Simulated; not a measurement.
GaSe: H interstitial

These are results of DFT PBEsol, scalar-relativistic, plane waves, PAW, not measurements. Run with 420 eV cutoff, 2×2×2 k-mesh, Gaussian smearing of 0.01 eV, collinear spin in charge 0 alone.

Host crystal, relaxed:

```
Ga Se
1.0
     1.87345    1.08164    8.16846
    -1.87345    1.08164    8.16846
     0.00000   -2.16328    8.16846
Ga Se
2 2
Direct
  0.95020 0.95020 0.95020
  0.04945 0.04945 0.04945
  0.23572 0.23572 0.23572
  0.43062 0.43062 0.43062
```

Supercell of 48 atoms, rows in host cell vectors: -3 3 0; -1 2 -2; -3 0 2. Atoms relax at the host's cell, keeping the symmetry that the supercell leaves at the site. The cell is small, so energies carry finite-size errors of tenths of an eV. The host's Kohn–Sham gap is 1.03 eV. Atoms are taken from and returned to the elements' standard states. Charged cells are corrected for image charges with the computed static dielectric tensor (mean 9.7) and aligned with the host's potential at far atoms (alignment terms reach 0.04 eV). No band-filling term is added, and the Fermi level counts from the host's valence band top.

Defect: H interstitial at (0.667, 0.667, 0.667) of the host cell.

Problem. What is the formation energy of the neutral defect?

Solution. 1.36 eV.

Problem. Does the neutral defect carry a moment, and how do its surroundings relax?

Solution. It changes the cell's moment by 0.25 μB (a fraction, from partly filled bands). The nearest neighbours before are 6 Ga at 2.48 Å; after relaxation the atoms near the site are 2 Ga at 2.38 Å, 2 Ga at 2.40 Å, 1 Ga at 2.42 Å, 1 Ga at 2.43 Å; the largest move is 0.10 Å.

Problem. Charges +1, 0, -1 were computed. Which is stable where in the gap?

Solution. Among the charges computed the stable one is 0 at the valence band top, changing to -1 at 0.26 eV. In charge 0 the cell has partly filled bands: a level of the defect may be part filled, the carrier may sit in the host's bands, or levels may cross between the k points, so transitions that involve it are doubtful. Other sites of the defect weren't tried. Levels between neighbouring charges: (+1/0) -0.22 eV, (0/-1) 0.26 eV.

Timing: 7 of the runs behind this (inputs of 2 to 49 atoms) took 3.8 s to 13 min of wall time each (median 1.8 min), on 1 to 4 threads of AMD EPYC 9R45 (Zen 5) or Intel Xeon at 2.5 GHz (Skylake/Cascade Lake), where recorded. Among them: PBEsol single point (48 atoms), 3.6 min on 4 threads; PBEsol relaxation (3 runs, 49 atoms), 1.8 to 13 min each on 4 threads. Launch command of the longest: `dft run input.yaml --threads 4 --pin off --max-ram 10240MiB --backend cpu --events-out ev --progress --plain --runs-dir out`. The times give a sense of scale, and aren't a controlled comparison. Some machines were shared with other jobs. The program was a development build.
